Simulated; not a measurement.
# BaTe: a single-point run

The task is a single-point run on BaTe. The structure is shown as the input types it.

Program: an electronic-structure code. Level of theory: DFT, LDA, PAW with the program's default frozen-core files, scalar-relativistic. These are calculated values, not measurements.

### 1 The starting structure

The structure is cubic, space group Fm-3m (No. 225). The conventional cell has a = 6.820 Å, b = 6.820 Å, c = 6.820 Å, α = 90.00°, β = 90.00°, γ = 90.00°. Around Ba (site symmetry m-3m) lie 6 Te at 3.41 Å. Te (site symmetry m-3m) has 6 Ba at 3.41 Å in its first shell of neighbours.

Structure file:

```
CELL_PARAMETERS angstrom
0.00000 3.41000 3.41000
3.41000 0.00000 3.41000
3.41000 3.41000 0.00000
ATOMIC_POSITIONS crystal
Ba 0.00000 0.00000 0.00000
Te 0.50000 0.50000 0.50000
```

### 2 Running it

The input, input.yaml:

```yaml
crystal:
  lattice:
    - [0.0, 3.41, 3.41]
    - [3.41, 0.0, 3.41]
    - [3.41, 3.41, 0.0]
  atoms:
    - { symbol: Ba, position: [0.0, 0.0, 0.0] }
    - { symbol: Te, position: [0.5, 0.5, 0.5] }
kpoints:
  mp_grid: { grid: [10, 10, 10] }
  band_path:
    path:
      - [0.0, 0.0, 0.0]
      - [0.5, 0.0, 0.5]
      - [0.625, 0.25, 0.625]
      - [0.375, 0.375, 0.75]
      - [0.0, 0.0, 0.0]
      - [0.5, 0.5, 0.5]
      - [0.5, 0.25, 0.75]
      - [0.5, 0.0, 0.5]
    npoints: 5
scf:
  occupations: { method: fermi_dirac, width: 0.05 }
  max_iter: 100
hamiltonian:
  xc: lda
  pseudopotentials: { kind: paw }
output:
  forces: true
  stress: true
  eigenvalues: true
  efg: { contact_densities: true }
magnetization:
  spin_polarized: true
  initial_magnetization: 7
```

On the command line:

```console
dft run input.yaml --threads 1 --pin off --max-ram 2048MiB --backend cpu --events-out ev --progress --plain --runs-dir out
```

Q: Will this input give a usable result? If not, why, and what should change?

This run ends as converged, with warnings (gradients without spin orbit, seeded moment not kept). Its log warns: «the starting moments were not kept: the SCF closed with an absolute magnetisation of 8.0e-7 μB, where they sum to 7 μB in size (2 sites) ...»

In the input, magnetization.spin_polarized is true; magnetization.initial_magnetization is 7. A typed moment is only a start; here the run ends at the energy of the run without it (within 1 meV an atom), so the result stands.

No remedy is needed.

Cost: of two timed runs behind this (inputs of 2 atoms), the shorter took 7.5 s of wall time and the longer 20 s, on one thread of Arm Neoverse V2. The hosts were shared, and the program was a development build.
